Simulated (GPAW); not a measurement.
# CsPbF3 (Pm-3m) in GPAW: convergence with k mesh

Aim: find how far k mesh must go before the results for CsPbF3 settle, at PBEsol. This setting moves, with any that are tied to it; all else stays.

Program: GPAW 26.7.0. These are calculated values, not measurements. Logs are shortened: lines on timing, memory, paths and dates and some standing lists are left out, and cuts for length are marked. The log counts tension as positive stress, the text compression.

## (1) Starting point

The structure is cubic, space group Pm-3m (No. 221). The conventional cell has a = 4.775 Å, b = 4.775 Å, c = 4.775 Å, α = 90.00°, β = 90.00°, γ = 90.00°. Pb (site symmetry m-3m) has 6 F at 2.39 Å as nearest neighbours. Cs (site symmetry m-3m) is surrounded by 12 F at 3.38 Å. F (site symmetry 4/mmm) is surrounded by 2 Pb at 2.39 Å.

## (2) With k mesh 2 × 2 × 2

Contents of run.py:

```python
from ase.dft.bandgap import bandgap
from ase.io import read, write
from ase.units import GPa
from gpaw import GPAW, PW, setup_paths

setup_paths.insert(0, '.')

atoms = read('CsPbF3.xyz')

calc = GPAW(mode=PW(800),
            xc='PBEsol',
            kpts={'size': (2, 2, 2), 'gamma': True},
            occupations={'name': 'fermi-dirac', 'width': 0.05},
            nbands=37,
            convergence={'density': 1e-05, 'energy': 1e-05},
            maxiter=100,
            txt='gpaw.txt')
atoms.calc = calc
energy = atoms.get_potential_energy()
forces = atoms.get_forces()
stress = atoms.get_stress()
calc.write('gs.gpw')
write('result.traj', atoms)
print(f'Energy: {energy:.6f} eV')
print('Forces (eV/A):')
print(forces.round(4))
print('Stress (GPa):', (stress / GPa).round(3))
print('Fermi level:', round(calc.get_fermi_level(), 4), 'eV')
print(f'Gap: {bandgap(calc)[0]:.4f} eV, direct: {bandgap(calc, direct=True)[0]:.4f} eV')
```

Contents of CsPbF3.xyz:

```xyz
5
Lattice="4.7748000000 0.0000000000 0.0000000000 0.0000000000 4.7748000000 0.0000000000 0.0000000000 0.0000000000 4.7748000000" Properties=species:S:1:pos:R:3 pbc="T T T"
Pb     0.0000000000      0.0000000000      0.0000000000
Cs     2.3874000000      2.3874000000      2.3874000000
F      0.0000000000      0.0000000000      2.3874000000
F      0.0000000000      2.3874000000      0.0000000000
F      2.3874000000      0.0000000000      0.0000000000
```

Potentials or basis: PAW data sets generated in the run's folder for this functional, pw.

Started as:

```bash
$ gpaw-setup -f PBEsol Cs F Pb
$ OMP_NUM_THREADS=1 python run.py
```

Run time: 22 s. Hardware: 1 thread of Arm Neoverse V1, shared host; peak memory 0.22 GiB.

What came out:

```
Free energy            : -22.9312 eV
Pressure               : 1.3 GPa
Band gap on the k mesh : 2.35 eV, direct
```

## (3) With k mesh 3 × 3 × 3

run.py: that of step 2 with these lines changed.

```diff
@@ -11,3 +11,3 @@
             xc='PBEsol',
-            kpts={'size': (2, 2, 2), 'gamma': True},
+            kpts={'size': (3, 3, 3), 'gamma': True},
             occupations={'name': 'fermi-dirac', 'width': 0.05},
```

CsPbF3.xyz is that of step 2.

Potentials or basis: PAW data sets generated in the run's folder for this functional, pw.

Started as:

```bash
$ gpaw-setup -f PBEsol Cs F Pb
$ OMP_NUM_THREADS=1 python run.py
```

It took 22 s on 1 thread of Arm Neoverse V1, shared host; peak memory 0.22 GiB.

What came out:

```
Free energy            : -23.3713 eV
Pressure               : -0.1 GPa
Band gap on the k mesh : 4.56 eV, direct
```

## (4) With k mesh 4 × 4 × 4

run.py: that of step 3 with these lines changed.

```diff
@@ -11,3 +11,3 @@
             xc='PBEsol',
-            kpts={'size': (3, 3, 3), 'gamma': True},
+            kpts={'size': (4, 4, 4), 'gamma': True},
             occupations={'name': 'fermi-dirac', 'width': 0.05},
```

CsPbF3.xyz is that of step 3.

Started as:

```bash
$ gpaw-setup -f PBEsol Cs F Pb
$ OMP_NUM_THREADS=1 python run.py
```

Wall time 39 s (1 thread of Arm Neoverse V1, shared host); peak memory 0.24 GiB.

Results (log left out):

```
Free energy            : -23.3110 eV
Pressure               : 0.2 GPa
Band gap on the k mesh : 2.43 eV, direct
```

## (5) With k mesh 5 × 5 × 5

run.py: that of step 4 with these lines changed.

```diff
@@ -11,3 +11,3 @@
             xc='PBEsol',
-            kpts={'size': (4, 4, 4), 'gamma': True},
+            kpts={'size': (5, 5, 5), 'gamma': True},
             occupations={'name': 'fermi-dirac', 'width': 0.05},
```

CsPbF3.xyz is that of step 4.

Started as:

```bash
$ gpaw-setup -f PBEsol Cs F Pb
$ OMP_NUM_THREADS=1 python run.py
```

It took 38 s on 1 thread of Arm Neoverse V1, shared host; peak memory 0.24 GiB.

Results (log left out):

* Free energy: -23.3223 eV
* Pressure: 0.1 GPa
* Band gap on the k mesh: 3.32 eV, direct

## (6) With k mesh 6 × 6 × 6

run.py: that of step 5 with these lines changed.

```diff
@@ -11,3 +11,3 @@
             xc='PBEsol',
-            kpts={'size': (5, 5, 5), 'gamma': True},
+            kpts={'size': (6, 6, 6), 'gamma': True},
             occupations={'name': 'fermi-dirac', 'width': 0.05},
```

CsPbF3.xyz is that of step 5.

Potentials or basis: PAW data sets generated in the run's folder for this functional, pw.

Started as:

```bash
$ gpaw-setup -f PBEsol Cs F Pb
$ OMP_NUM_THREADS=1 python run.py
```

Run time: 67 s. Hardware: 1 thread of Arm Neoverse V1, shared host; peak memory 0.29 GiB.

It converged, with:

* Free energy: -23.3201 eV
* Pressure: 0.1 GPa
* Band gap on the k mesh: 2.43 eV, direct

## (7) With k mesh 8 × 8 × 8

run.py: that of step 6 with these lines changed.

```diff
@@ -11,3 +11,3 @@
             xc='PBEsol',
-            kpts={'size': (6, 6, 6), 'gamma': True},
+            kpts={'size': (8, 8, 8), 'gamma': True},
             occupations={'name': 'fermi-dirac', 'width': 0.05},
```

CsPbF3.xyz is that of step 6.

Potentials or basis: PAW data sets generated in the run's folder for this functional, pw.

Started as:

```bash
$ gpaw-setup -f PBEsol Cs F Pb
$ OMP_NUM_THREADS=1 python run.py
```

gpaw.txt:

```text
__  _  _
 | _ |_)|_||  |
 |__||  | ||/\| - 26.7.0

Input parameters:
  mode=PW(ecut=800.0),
  convergence={'density': 1e-05, 'energy': 1e-05},
  kpts=MonkhorstPack(size=(8, 8, 8), gamma=True),
  maxiter=100,
  nbands=37,
  occupations=Occupations(name='fermi-dirac', width=0.05),
  xc=XC(name='PBEsol')

Diagonalizing LCAO Hamiltonian
Converting LCAO to pw mode
    .-----------.
   /|           |
  / |           |
 *  |           |
 |  |           |
 |  |    Cs     |
 F  .-----------.
 | F           /
 |/           /
 Pb----F-----*

Atoms  # Å, Bohr magnetons
|   | symbol |        x |        y |        z |    initial magnetic moments |
|---|--------|----------|----------|----------|-----------------------------|
| 0 |     Pb | 0.000000 | 0.000000 | 0.000000 | ( 0.0000,  0.0000,  0.0000) |
| 1 |     Cs | 2.387400 | 2.387400 | 2.387400 | ( 0.0000,  0.0000,  0.0000) |
| 2 |      F | 0.000000 | 0.000000 | 2.387400 | ( 0.0000,  0.0000,  0.0000) |
| 3 |      F | 0.000000 | 2.387400 | 0.000000 | ( 0.0000,  0.0000,  0.0000) |
| 4 |      F | 2.387400 | 0.000000 | 0.000000 | ( 0.0000,  0.0000,  0.0000) |

Unit cell  # Å
| periodic |        x |        y |        z |  lengths |    angles |
|----------|----------|----------|----------|----------|-----------|
|      yes | 4.774800 | 0.000000 | 0.000000 | 4.774800 | 90.000000 |
|      yes | 0.000000 | 4.774800 | 0.000000 | 4.774800 | 90.000000 |
|      yes | 0.000000 | 0.000000 | 4.774800 | 4.774800 | 90.000000 |

Number of symmetries: 48
Symmetry operations  # r_c * U_cc + t_c -> r_c
|    | kind |            matrix            |
|----|------|------------------------------|
|  0 |  E   |  1, 0, 0,  0, 1, 0,  0, 0, 1 |
|  1 |  σ   |  1, 0, 0,  0, 1, 0,  0, 0,-1 |
|  2 |  σ   |  1, 0, 0,  0, 0, 1,  0, 1, 0 |
|  3 |  C4  |  1, 0, 0,  0, 0, 1,  0,-1, 0 |
|  4 |  C4  |  1, 0, 0,  0, 0,-1,  0, 1, 0 |
|  5 |  σ   |  1, 0, 0,  0, 0,-1,  0,-1, 0 |
|  6 |  σ   |  1, 0, 0,  0,-1, 0,  0, 0, 1 |
|  7 |  C2  |  1, 0, 0,  0,-1, 0,  0, 0,-1 |
|  8 |  σ   |  0, 1, 0,  1, 0, 0,  0, 0, 1 |
|  9 |  C2  |  0, 1, 0,  1, 0, 0,  0, 0,-1 |
| 10 |  C3  |  0, 1, 0,  0, 0, 1,  1, 0, 0 |
| 11 |  S6  |  0, 1, 0,  0, 0, 1, -1, 0, 0 |
| 12 |  S6  |  0, 1, 0,  0, 0,-1,  1, 0, 0 |
| 13 |  C3  |  0, 1, 0,  0, 0,-1, -1, 0, 0 |
| 14 |  C4  |  0, 1, 0, -1, 0, 0,  0, 0, 1 |
| 15 |  S4  |  0, 1, 0, -1, 0, 0,  0, 0,-1 |
| 16 |  C3  |  0, 0, 1,  1, 0, 0,  0, 1, 0 |
| 17 |  S6  |  0, 0, 1,  1, 0, 0,  0,-1, 0 |
| 18 |  σ   |  0, 0, 1,  0, 1, 0,  1, 0, 0 |
| 19 |  C4  |  0, 0, 1,  0, 1, 0, -1, 0, 0 |
| 20 |  C2  |  0, 0, 1,  0,-1, 0,  1, 0, 0 |
| 21 |  S4  |  0, 0, 1,  0,-1, 0, -1, 0, 0 |
| 22 |  S6  |  0, 0, 1, -1, 0, 0,  0, 1, 0 |
| 23 |  C3  |  0, 0, 1, -1, 0, 0,  0,-1, 0 |
| 24 |  S6  |  0, 0,-1,  1, 0, 0,  0, 1, 0 |
| 25 |  C3  |  0, 0,-1,  1, 0, 0,  0,-1, 0 |
| 26 |  C4  |  0, 0,-1,  0, 1, 0,  1, 0, 0 |
| 27 |  σ   |  0, 0,-1,  0, 1, 0, -1, 0, 0 |
| 28 |  S4  |  0, 0,-1,  0,-1, 0,  1, 0, 0 |
| 29 |  C2  |  0, 0,-1,  0,-1, 0, -1, 0, 0 |
| 30 |  C3  |  0, 0,-1, -1, 0, 0,  0, 1, 0 |
| 31 |  S6  |  0, 0,-1, -1, 0, 0,  0,-1, 0 |
| 32 |  C4  |  0,-1, 0,  1, 0, 0,  0, 0, 1 |
| 33 |  S4  |  0,-1, 0,  1, 0, 0,  0, 0,-1 |
| 34 |  S6  |  0,-1, 0,  0, 0, 1,  1, 0, 0 |
| 35 |  C3  |  0,-1, 0,  0, 0, 1, -1, 0, 0 |
| 36 |  C3  |  0,-1, 0,  0, 0,-1,  1, 0, 0 |
| 37 |  S6  |  0,-1, 0,  0, 0,-1, -1, 0, 0 |
| 38 |  σ   |  0,-1, 0, -1, 0, 0,  0, 0, 1 |
| 39 |  C2  |  0,-1, 0, -1, 0, 0,  0, 0,-1 |
| 40 |  σ   | -1, 0, 0,  0, 1, 0,  0, 0, 1 |
| 41 |  C2  | -1, 0, 0,  0, 1, 0,  0, 0,-1 |
| 42 |  C2  | -1, 0, 0,  0, 0, 1,  0, 1, 0 |
| 43 |  S4  | -1, 0, 0,  0, 0, 1,  0,-1, 0 |
| 44 |  S4  | -1, 0, 0,  0, 0,-1,  0, 1, 0 |
| 45 |  C2  | -1, 0, 0,  0, 0,-1,  0,-1, 0 |
[... 93 lines left out ...]
    |   5p |  6.000 |     -13.550 |    1.058 |
    |    p |        |      13.661 |    1.058 |
    |    d |        |       0.000 |    1.058 |

    Using partial waves for Cs as LCAO basis

  F:
    name:    Fluorine
    Z:       9.0
    valence: 7
    core:    2
    charge:  0.0  # [|e|]
    compensation charges:
      type: gauss
      rc: 0.20  # [Å]
      lmax: 2
    cutoffs:
      filter: 1.14  # [Å]
      core: 0.74  # [Å]
    projectors
    | kind |    occ | energy [eV] | rcut [Å] |
    |------|--------|-------------|----------|
    |   2s |  2.000 |     -29.719 |    0.635 |
    |   2p |  5.000 |     -11.050 |    0.635 |
    |    s |        |      -2.507 |    0.635 |
    |    p |        |      16.162 |    0.635 |
    |    d |        |       0.000 |    0.635 |

    Using partial waves for F as LCAO basis

Reference energy: -786956.103148  # eV

eigensolver:
  PPCG
  Converge bands: occupied
  niter=2

density mixing:
  MSR1-Mixer
  Pratt-step length: 0.05
  Maximum mixing coefficient: 0.75
  Old densities: 10
  SVD Regularization: 0.005
  Good broyden scale: 1.0
  Trust region scale: 1.0
  Backstep threshold: 4.0
  History deletion threshold: 6.0
  Fourier metric: weight=20.0, sigma=0.015

occupation numbers:
  Fermi-Dirac:
    width: 0.0500  # eV

poisson solver:
  ecut: 6400.0  # eV

xc functional:
  name: PBEsol with 2 nearest neighbor stencil

convergence criteria:
- Maximum integral of absolute [dens]ity change: 1e-05 electrons / valence electron
- Maximum [total energy] change in last 3 cyles: 1e-05 eV / valence electron
- Maximum integral of absolute [eigenst]ate change: 4e-08 eV^2 / valence electron
maximum number of iterations: 100

SCF iterations
|iter     | |      energy | eigst |  dens |
|---------|-|-------------|-------|-------|
|iter:   1| |  -25.147651 | +0.06 |       |
|iter:   2| |  -24.689187 | -1.59 | -1.15 |
|iter:   3| |  -23.353626 | -0.72 | -1.21 |
|iter:   4| |  -23.322491 | -2.83 | -1.61 |
|iter:   5| |  -23.319744 | -3.30 | -1.84 |
|iter:   6| |  -23.320165 | -4.38 | -2.69 |
|iter:   7| |  -23.320278 | -5.77 | -3.10 |
|iter:   8| |  -23.320285c| -6.74 | -3.80 |
|iter:   9| |  -23.320285c| -8.09c| -4.69 |
|iter:  10| |  -23.320285c| -8.14c| -5.14c|

Converged in 10 steps
Energy contributions relative to reference atoms: (reference = -786956.103148)

Energy contributions:
  Kinetic:          38.897933
  Coulomb:         -38.268788
  Zero:              0.053986
  External:          0.000000
  Xc:              -24.003416
  Entropy:          -0.000000
  Spinorbit:         0.000000
  ----------------------------
  Free energy:     -23.320285
  Extrapolated:    -23.320285

dipole moment: (-48.749655, -48.749655, -48.749655)  # |e|*Ang

Fermi level: 5.272
Eigenvalues  # (at kpt = [0.000, 0.000, 0.000])
| band index |      eig [eV] | occ [0-2] |
|------------|---------------|-----------|
|          0 |       -18.433 |     2.000 |
|        ... |               |           |
|         14 |        -1.225 |     2.000 |
|         15 |        -1.225 |     2.000 |
|         16 |         0.417 |     2.000 |
|         17 |         0.417 |     2.000 |
|         18 |         0.417 |     2.000 |
|         19 |         0.559 |     2.000 |
[... 8 lines left out ...]
|         28 |        10.989 |     0.000 |
|         29 |        10.989 |     0.000 |
|        ... |               |           |
|         36 |        18.520 |     0.000 |

Gap: 2.431 eV
Transition (v -> c):
  (s=0, k=34, n=21, [0.50, 0.50, 0.50]) -> (s=0, k=34, n=22, [0.50, 0.50, 0.50])
No difference between direct/indirect transitions

Forces  # eV/Ang
|        x |        y |        z |
|----------|----------|----------|
|  0.00000 |  0.00000 |  0.00000 |  # Pb   0
| -0.00000 | -0.00000 | -0.00000 |  # Cs   1
| -0.00000 | -0.00000 |  0.00000 |  # F    2
| -0.00000 |  0.00000 | -0.00000 |  # F    3
|  0.00000 | -0.00000 | -0.00000 |  # F    4

Stress tensor  # eV/Ang^3
|         x |         y |         z |
|-----------|-----------|-----------|
| -0.000685 | -0.000000 |  0.000000 |
| -0.000000 | -0.000685 |  0.000000 |
|  0.000000 |  0.000000 | -0.000685 |

# Writing to gs.gpw (mode='')
```

It took 1.8 min on 1 thread of Arm Neoverse V1, shared host; peak memory 0.36 GiB.

What came out:

```
Free energy            : -23.3203 eV
Pressure               : 0.1 GPa
Band gap on the k mesh : 2.43 eV, direct
```

## (8) The series at a glance

```csv
k mesh,"energy less the tightest run, at zero smearing (meV/atom)",pressure (GPa),gap on the mesh (eV),SCF cycles,CPU time (s),peak memory (GiB)
2 × 2 × 2,77.82,1.26,2.353,10,22,0.22
3 × 3 × 3,-10.20,-0.08,4.560,10,22,0.22
4 × 4 × 4,1.86,0.16,2.427,10,39,0.24
5 × 5 × 5,-0.40,0.10,3.320,10,38,0.24
6 × 6 × 6,0.04,0.11,2.431,10,67,0.29
8 × 8 × 8,0.00,0.11,2.431,10,110,0.36
```

Against the tightest run, the energy stays within 1 meV/atom from 5 × 5 × 5 on; the pressure stays within 0.1 GPa from 4 × 4 × 4 on; the gap on the mesh stays within 0.01 eV from 6 × 6 × 6 on. Meshes of other sizes hit other points, so gaps and Fermi surfaces needn't settle smoothly. The tightest run that finished is the yardstick and may itself not be fully converged.

Caveats: spin-orbit coupling is left out, which as a rule narrows the gap of such compounds by several tenths of an eV.
